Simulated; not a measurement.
The system is Mo2N.

```
CELL_PARAMETERS angstrom
-2.10000 2.10000 4.00000
2.10000 -2.10000 4.00000
2.10000 2.10000 -4.00000
ATOMIC_POSITIONS crystal
Mo 0.74200 0.74200 0.00000
Mo 0.49200 0.99200 0.50000
Mo 0.00800 0.50800 0.50000
Mo 0.25800 0.25800 0.00000
N 0.75000 0.25000 0.50000
N 0.00000 0.00000 0.00000
```

* Program: an electronic-structure code
* Task: relaxation of cell and atoms
* Functional: LDA
* Potentials or basis: all-electron LAPW, scalar-relativistic
* Basis error allowed: 0.002 eV/atom
* k mesh: 7 × 7 × 7
* Occupations: fermi-dirac, width 0.05 eV
* Spin: no spin polarisation

At the start: volume 11.76 Å³/atom.

Task: Where does the relaxation end?

Result: Over 6 steps the energy falls by 5.7 meV/atom and the volume is 11.56 Å³/atom (-1.7 %); space group I4_1/amd (No. 141, to 0.05 Å).

Step by step:
```csv
step,energy change (eV),largest force (eV/Å),volume (Å³)
1,0.0000,0.1881,70.56
2,-0.0177,0.0058,68.36
3,-0.0315,0.1000,69.35
4,-0.0338,0.0072,69.38
5,-0.0339,0.0021,69.37
6,-0.0339,0.0021,69.37
```

Final structure:
```
Mo N
1.0
    -2.09970    2.09970    3.93354
     2.09970   -2.09970    3.93354
     2.09970    2.09970   -3.93354
Mo N
4 2
Direct
  0.73775 0.73775 0.00000
  0.48775 0.98775 0.50000
  0.01225 0.51225 0.50000
  0.26225 0.26225 0.00000
  0.75000 0.25000 0.50000
  0.00000 0.00000 0.00000
```

Caveat: the k mesh is thin for a metal, which can move the energy by tens of meV per atom.

Run time: the LDA cell relaxation behind this (6 atoms in its input) took 3.2 min of wall time on 4 threads of Intel Xeon at 2.5 GHz (Skylake/Cascade Lake), with a peak memory of 0.86 GiB. Command: `dft run input.yaml --threads 4 --pin off --max-ram 12288MiB --backend cpu --events-out ev --progress --plain --runs-dir out`. The host was shared with other jobs. The program was a development build.
